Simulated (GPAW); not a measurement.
# H2W4S9 in GPAW: further runs

The runs below take H2W4S9 through single point, with PBEsol.

Program: GPAW 26.7.0. These are calculated values, not measurements. Logs are shortened: lines on timing, memory, paths and dates and some standing lists are left out, and cuts for length are marked. The log counts tension as positive stress, the text compression.

## (1) The cell of the first run

The cell holds a slab with vacuum, 15 atoms: a = 6.316 Å, b = 6.316 Å, c = 23.157 Å, α = 90.00°, β = 90.00°, γ = 120.00°.

## (2) Single point, PBEsol

run.py

```python
import numpy as np
from ase.dft.bandgap import bandgap
from ase.io import read, write
from gpaw import GPAW, PW, setup_paths

setup_paths.insert(0, '.')

atoms = read('POSCAR')
atoms.pbc = (True, True, False)

calc = GPAW(mode=PW(450),
            xc='PBEsol',
            kpts={'size': (5, 5, 1), 'gamma': True},
            occupations={'name': 'fermi-dirac', 'width': 0.05},
            nbands=95,
            convergence={'density': 1e-05, 'energy': 1e-05},
            maxiter=150,
            poissonsolver={'dipolelayer': 'xy'},
            txt='gpaw.txt')
atoms.calc = calc
energy = atoms.get_potential_energy()
forces = atoms.get_forces()
calc.write('gs.gpw')
write('result.traj', atoms)
print(f'Energy: {energy:.6f} eV')
print('Forces (eV/A):')
print(forces.round(4))
print('Fermi level:', round(calc.get_fermi_level(), 4), 'eV')
print(f'Gap: {bandgap(calc)[0]:.4f} eV, direct: {bandgap(calc, direct=True)[0]:.4f} eV')

v = calc.get_electrostatic_potential().mean(axis=(0, 1))
z = np.arange(len(v)) * atoms.cell[2, 2] / len(v)
ef = calc.get_fermi_level()
np.savetxt('planar.dat', np.c_[z, v], fmt='%.4f')
below, above = np.interp([1.5, atoms.cell[2, 2] - 1.5], z, v) - ef
print(f'Work functions: bottom {below:.4f} eV, top {above:.4f} eV')
print('Dipole moment:', *calc.get_dipole_moment().round(5), 'e A')
```

POSCAR

```
H2W4S9
1.0
    6.3160015371      0.0000000000      0.0000000000
   -3.1580007687      5.4698177815      0.0000000000
    0.0000000000      0.0000000000     23.1567553070
S W S H
4 4 5 2
Direct
    0.6666666667      0.3333333333      0.3286298058
    0.6666666667      0.8333333333      0.3286298058
    0.1666666667      0.3333333333      0.3286298058
    0.1666666667      0.8333333333      0.3286298058
    0.3333333333      0.1666666667      0.3970321268
    0.3333333333      0.6666666667      0.3970321268
    0.8333333333      0.1666666667      0.3970321268
    0.8333333333      0.6666666667      0.3970321268
    0.6666666667      0.3333333333      0.4638108908
    0.6666666667      0.8333333333      0.4638108908
    0.1666666667      0.3333333333      0.4638108908
    0.1666666667      0.8333333333      0.4638108908
    0.6560624567      0.5028919610      0.6276162232
    0.5000000000      0.5000000000      0.6713701942
    0.5000000000      0.5000000000      0.5838622522
```

Potentials or basis: PAW data sets generated in the run's folder for this functional, pw.

On the command line:

```sh
$ gpaw-setup -f PBEsol H S W
$ OMP_NUM_THREADS=1 python run.py
```

gpaw.txt:

```text
__  _  _
 | _ |_)|_||  |
 |__||  | ||/\| - 26.7.0

Input parameters:
  mode=PW(ecut=450.00000000000006),
  convergence={'density': 1e-05, 'energy': 1e-05},
  kpts=MonkhorstPack(size=(5, 5, 1), gamma=True),
  maxiter=150,
  nbands=95,
  occupations=Occupations(name='fermi-dirac', width=0.05),
  poissonsolver=PoissonSolver(dipolelayer='xy'),
  xc=XC(name='PBEsol')

Diagonalizing LCAO Hamiltonian
Converting LCAO to pw mode

                H
                  S

                H

          S      S

            SW     SW

          S    W S    W

            S      S

Atoms  # Å, Bohr magnetons
|    | symbol |         x |        y |         z |    initial magnetic moments |
|----|--------|-----------|----------|-----------|-----------------------------|
|  0 |      S |  3.158001 | 1.823273 |  7.610000 | ( 0.0000,  0.0000,  0.0000) |
|  1 |      S |  1.579000 | 4.558181 |  7.610000 | ( 0.0000,  0.0000,  0.0000) |
|  2 |      S |  0.000000 | 1.823273 |  7.610000 | ( 0.0000,  0.0000,  0.0000) |
|  3 |      S | -1.579000 | 4.558181 |  7.610000 | ( 0.0000,  0.0000,  0.0000) |
|  4 |      W |  1.579000 | 0.911636 |  9.193976 | ( 0.0000,  0.0000,  0.0000) |
|  5 |      W | -0.000000 | 3.646545 |  9.193976 | ( 0.0000,  0.0000,  0.0000) |
|  6 |      W |  4.737001 | 0.911636 |  9.193976 | ( 0.0000,  0.0000,  0.0000) |
|  7 |      W |  3.158001 | 3.646545 |  9.193976 | ( 0.0000,  0.0000,  0.0000) |
|  8 |      S |  3.158001 | 1.823273 | 10.740355 | ( 0.0000,  0.0000,  0.0000) |
|  9 |      S |  1.579000 | 4.558181 | 10.740355 | ( 0.0000,  0.0000,  0.0000) |
| 10 |      S |  0.000000 | 1.823273 | 10.740355 | ( 0.0000,  0.0000,  0.0000) |
| 11 |      S | -1.579000 | 4.558181 | 10.740355 | ( 0.0000,  0.0000,  0.0000) |
| 12 |      S |  2.555558 | 2.750727 | 14.533555 | ( 0.0000,  0.0000,  0.0000) |
| 13 |      H |  1.579000 | 2.734909 | 15.546755 | ( 0.0000,  0.0000,  0.0000) |
| 14 |      H |  1.579000 | 2.734909 | 13.520355 | ( 0.0000,  0.0000,  0.0000) |

Unit cell  # Å
| periodic |         x |        y |         z |   lengths |     angles |
|----------|-----------|----------|-----------|-----------|------------|
|      yes |  6.316002 | 0.000000 |  0.000000 |  6.316002 |  90.000000 |
|      yes | -3.158001 | 5.469818 |  0.000000 |  6.316002 |  90.000000 |
|       no |  0.000000 | 0.000000 | 23.156755 | 23.156755 | 120.000000 |

Number of symmetries: 1
Symmetry operations  # r_c * U_cc + t_c -> r_c
|   | kind |            matrix            |
|---|------|------------------------------|
| 0 |  E   |  1, 0, 0,  0, 1, 0,  0, 0, 1 |

BZ-sampling:
  Number of BZ points: 25
  Number of IBZ points: 13

  Monkhorst-Pack size: [5, 5, 1]
  Monkhorst-Pack shift: [0, 0, 0]

K-points  # in reciprocal-cell coordinates
|     |                                coordinates |     weight |
|-----|--------------------------------------------|------------|
|   0 | (  0.00000000,   0.00000000,   0.00000000) | 0.04000000 |
|   1 | (  0.00000000,   0.20000000,   0.00000000) | 0.08000000 |
|   2 | (  0.00000000,   0.40000000,   0.00000000) | 0.08000000 |
|   3 | (  0.20000000,  -0.40000000,   0.00000000) | 0.08000000 |
|   4 | (  0.20000000,  -0.20000000,   0.00000000) | 0.08000000 |
|   5 | (  0.20000000,   0.00000000,   0.00000000) | 0.08000000 |
|   6 | (  0.20000000,   0.20000000,   0.00000000) | 0.08000000 |
|   7 | (  0.20000000,   0.40000000,   0.00000000) | 0.08000000 |
|   8 | (  0.40000000,  -0.40000000,   0.00000000) | 0.08000000 |
|   9 | (  0.40000000,  -0.20000000,   0.00000000) | 0.08000000 |
| ... |                                            |            |
|  12 | (  0.40000000,   0.40000000,   0.00000000) | 0.08000000 |

Plane wave coefficients: 17351
Cutoff: 450.00000000000006 eV

Spin-components: 1 (collinear spins)
Bands:           95
Projectors:      75
Spin-degeneracy: 2
Datatype:        complex128

Parallelization:
  kpt:    1
  domain: 1
  band:   1

Density:
  Valence electrons: 112.0
  Components: 1
  Grid points: [ 32  32 120]
  Charge: 0.0  # |e|

Potential:
  Grid points: [ 32  32 120]

species:
  S:
    name:    Sulfur
    Z:       16.0
    valence: 6
    core:    10
    charge:  0.0  # [|e|]
    compensation charges:
      type: gauss
      rc: 0.24  # [Å]
      lmax: 2
    cutoffs:
      filter: 1.77  # [Å]
      core: 1.66  # [Å]
    projectors
    | kind |    occ | energy [eV] | rcut [Å] |
    |------|--------|-------------|----------|
    |   3s |  2.000 |     -17.192 |    0.974 |
    |   3p |  4.000 |      -6.978 |    0.979 |
    |    s |        |      10.020 |    0.974 |
    |    p |        |      20.234 |    0.979 |
    |    d |        |       0.000 |    0.900 |

    Using partial waves for S as LCAO basis

  W:
    name:    Tungsten
    Z:       74.0
    valence: 14
    core:    60
    charge:  0.0  # [|e|]
    compensation charges:
      type: gauss
      rc: 0.40  # [Å]
      lmax: 2
    cutoffs:
      filter: 2.36  # [Å]
      core: 3.02  # [Å]
    projectors
    | kind |    occ | energy [eV] | rcut [Å] |
    |------|--------|-------------|----------|
    |   5s |  2.000 |     -78.864 |    1.344 |
    |   6s |  2.000 |      -5.730 |    1.344 |
    |   5p |  6.000 |     -43.252 |    1.355 |
    |   6p |  0.000 |      -1.338 |    1.355 |
    |   5d |  4.000 |      -4.526 |    1.228 |
    |    d |        |      22.686 |    1.228 |

    Using partial waves for W as LCAO basis

  H:
    name:    Hydrogen
    Z:       1.0
    valence: 1
    core:    0
    charge:  0.0  # [|e|]
    compensation charges:
      type: gauss
      rc: 0.15  # [Å]
      lmax: 2
    cutoffs:
      filter: 0.85  # [Å]
      core: 0.53  # [Å]
    projectors
    | kind |    occ | energy [eV] | rcut [Å] |
    |------|--------|-------------|----------|
    |   1s |  1.000 |      -6.334 |    0.476 |
    |    s |        |      20.878 |    0.476 |
    |    p |        |       0.000 |    0.476 |

    Using partial waves for H as LCAO basis

Reference energy: -1852157.367489  # eV

eigensolver:
  PPCG
  Converge bands: occupied
  niter=2

density mixing:
  MSR1-Mixer
  Pratt-step length: 0.05
  Maximum mixing coefficient: 0.75
  Old densities: 10
  SVD Regularization: 0.005
  Good broyden scale: 1.0
  Trust region scale: 1.0
  Backstep threshold: 4.0
  History deletion threshold: 6.0
  Fourier metric: weight=20.0, sigma=0.015

occupation numbers:
  Fermi-Dirac:
    width: 0.0500  # eV

<gpaw.new.pw.poisson.DipoleLayerPWPoissonSolver object>
xc functional:
  name: PBEsol with 2 nearest neighbor stencil

convergence criteria:
- Maximum integral of absolute [dens]ity change: 1e-05 electrons / valence electron
- Maximum [total energy] change in last 3 cyles: 1e-05 eV / valence electron
- Maximum integral of absolute [eigenst]ate change: 4e-08 eV^2 / valence electron
maximum number of iterations: 150

SCF iterations
|iter     | |      energy | eigst |  dens |
|---------|-|-------------|-------|-------|
|iter:   1| | -107.601660 | +0.33 |       |
|iter:   2| | -108.093894 | -1.12 | -1.15 |
|iter:   3| | -108.664427 | -1.01 | -1.18 |
|iter:   4| | -107.538456 | -1.58 | -1.25 |
|iter:   5| | -107.108656 | -1.64 | -1.47 |
|iter:   6| | -106.634442 | -2.09 | -1.65 |
|iter:   7| | -106.548681 | -2.95 | -1.93 |
|iter:   8| | -106.546160 | -3.58 | -2.48 |
|iter:   9| | -106.543929 | -4.12 | -2.75 |
|iter:  10| | -106.543918 | -4.88 | -3.13 |
|iter:  11| | -106.543915c| -5.40 | -3.74 |
|iter:  12| | -106.543914c| -5.79 | -4.24 |
|iter:  13| | -106.543914c| -6.17 | -4.62 |
|iter:  14| | -106.543914c| -6.54 | -4.82 |
|iter:  15| | -106.543914c| -6.91 | -5.24c|
|iter:  16| | -106.543914c| -7.26 | -5.62c|
|iter:  17| | -106.543914c| -7.52c| -6.17c|

Converged in 17 steps
Energy contributions relative to reference atoms: (reference = -1852157.367489)

Energy contributions:
  Kinetic:          67.999305
  Coulomb:         -79.140936
  Zero:              0.239086
  External:          0.000000
  Xc:              -95.641370
  Entropy:          -0.000000
  Spinorbit:         0.000000
  ----------------------------
  Free energy:    -106.543914
  Extrapolated:   -106.543914

dipole moment: (-1.161039, 0.625356, -0.001338)  # |e|*Ang

Fermi level: -0.840
Eigenvalues  # (at kpt = [0.000, 0.000, 0.000])
| band index |      eig [eV] | occ [0-2] |
|------------|---------------|-----------|
|          0 |       -75.544 |     2.000 |
|        ... |               |           |
|         48 |        -3.025 |     2.000 |
|         49 |        -3.025 |     2.000 |
|         50 |        -3.024 |     2.000 |
|         51 |        -2.764 |     2.000 |
|         52 |        -2.762 |     2.000 |
|         53 |        -2.756 |     2.000 |
[... 8 lines left out ...]
|         62 |         1.347 |     0.000 |
|         63 |         1.543 |     0.000 |
|        ... |               |           |
|         94 |         7.433 |     0.000 |

Gap: 2.155 eV
Transition (v -> c):
  (s=0, k=0, n=55, [0.00, 0.00, 0.00]) -> (s=0, k=11, n=56, [0.40, 0.20, 0.00])
Direct/indirect transitions are different
Direct gap: 2.242 eV
Transition at: (s=0, k=11, n=55, [0.40, 0.20, 0.00])
vacuum-level: 3.930  # V
Workfunctions: 4.773, 4.766 eV (top, bottom)

Forces  # eV/Ang
|        x |        y |        z |
|----------|----------|----------|
|  0.00174 | -0.00141 |  0.35567 |  # S    0
| -0.00022 |  0.00205 |  0.35591 |  # S    1
| -0.00114 | -0.00114 |  0.35859 |  # S    2
|  0.00007 |  0.00036 |  0.35569 |  # S    3
|  0.00584 | -0.00798 | -0.62092 |  # W    4
| -0.00400 |  0.00994 | -0.63389 |  # W    5
| -0.00651 | -0.00333 | -0.60946 |  # W    6
|  0.00414 |  0.00459 | -0.63023 |  # W    7
| -0.00101 |  0.00385 |  0.26677 |  # S    8
| -0.00110 | -0.00819 |  0.27074 |  # S    9
|  0.01075 |  0.00818 |  0.27536 |  # S   10
| -0.00167 | -0.00139 |  0.27569 |  # S   11
| -1.45436 | -0.03272 |  0.00066 |  # S   12
|  0.73339 |  0.01810 | -0.85871 |  # H   13
|  0.71413 |  0.00911 |  0.83797 |  # H   14

# Writing to gs.gpw (mode='')
```

Run time: 6 min. Hardware: 1 thread of Intel Xeon 6975P-C (Granite Rapids), shared host; peak memory 0.84 GiB.

What came out:

* Free energy: -106.5439 eV
* Largest force: 1.455 eV/Å
* Band gap on the k mesh: 2.16 eV, indirect (least direct gap 2.24 eV)
* Dipole across the slab: 0.00 e·Å
* Ionisation potential of the upper face: 5.83 eV
* Electron affinity of the upper face: 3.67 eV
* Work function of the upper face: 4.77 eV
* Work function of the lower face: 4.77 eV

Forces in eV/Å, atoms in the order of the input:
```
S    0.002 -0.001  0.356
S    0.000  0.002  0.356
S   -0.001 -0.001  0.359
S    0.000  0.000  0.356
W    0.006 -0.008 -0.621
W   -0.004  0.010 -0.634
W   -0.007 -0.003 -0.609
W    0.004  0.005 -0.630
S   -0.001  0.004  0.267
S   -0.001 -0.008  0.271
S    0.011  0.008  0.275
S   -0.002 -0.001  0.276
S   -1.454 -0.033  0.001
H    0.733  0.018 -0.859
H    0.714  0.009  0.838
```

Caveat: the Fermi level lies in a gap; these data sets are soft for forces on short bonds; spin-orbit coupling is left out, which moves the levels of the heavy elements.

## (3) Single point, PBEsol

run.py is that of step 2.

POSCAR

```
H2W4S9
1.0
    6.3160015371      0.0000000000      0.0000000000
   -3.1580007687      5.4698177815      0.0000000000
    0.0000000000      0.0000000000     23.1567553070
S W S H
4 4 5 2
Direct
    0.6666666667      0.3333333333      0.3156746229
    0.6666666667      0.8333333333      0.3156746229
    0.1666666667      0.3333333333      0.3156746229
    0.1666666667      0.8333333333      0.3156746229
    0.3333333333      0.1666666667      0.3840769439
    0.3333333333      0.6666666667      0.3840769439
    0.8333333333      0.1666666667      0.3840769439
    0.8333333333      0.6666666667      0.3840769439
    0.6666666667      0.3333333333      0.4508557079
    0.6666666667      0.8333333333      0.4508557079
    0.1666666667      0.3333333333      0.4508557079
    0.1666666667      0.8333333333      0.4508557079
    0.6560624567      0.5028919610      0.6405714061
    0.5000000000      0.5000000000      0.6843253771
    0.5000000000      0.5000000000      0.5968174351
```

Potentials or basis: PAW data sets generated in the run's folder for this functional, pw.

On the command line:

```sh
$ gpaw-setup -f PBEsol H S W
$ OMP_NUM_THREADS=1 python run.py
```

Run time: 6 min. Hardware: 1 thread of Intel Xeon 6975P-C (Granite Rapids), shared host; peak memory 0.84 GiB.

Results (log left out):

```
Free energy                            : -106.5305 eV
Largest force                          : 1.464 eV/Å
Band gap on the k mesh                 : 2.16 eV, indirect (least direct gap 2.24 eV)
Dipole across the slab                 : 0.00 e·Å
Ionisation potential of the upper face : 5.85 eV
Electron affinity of the upper face    : 3.69 eV
Work function of the upper face        : 4.79 eV
Work function of the lower face        : 4.77 eV
```

Forces on the atoms (eV/Å):
```
S    0.001 -0.001  0.357
S    0.000  0.001  0.357
S   -0.001 -0.001  0.358
S    0.000  0.000  0.356
W    0.002 -0.005 -0.622
W   -0.003  0.005 -0.627
W   -0.002 -0.002 -0.612
W    0.003  0.002 -0.626
S   -0.003  0.003  0.270
S    0.000 -0.005  0.270
S    0.005  0.003  0.269
S   -0.001 -0.001  0.270
S   -1.464 -0.025 -0.004
H    0.734  0.013 -0.873
H    0.729  0.011  0.859
```

Levels at points of the mesh, in eV from the valence-band top:
```
           k point  band 54  band 55  band 56  band 57  band 58  band 59
(0.00, 0.00, 0.00)    -0.86    -0.15     0.00     3.01     3.01     3.02
```

Caveat: the Fermi level lies in a gap; these data sets are soft for forces on short bonds; spin-orbit coupling is left out, which moves the levels of the heavy elements.
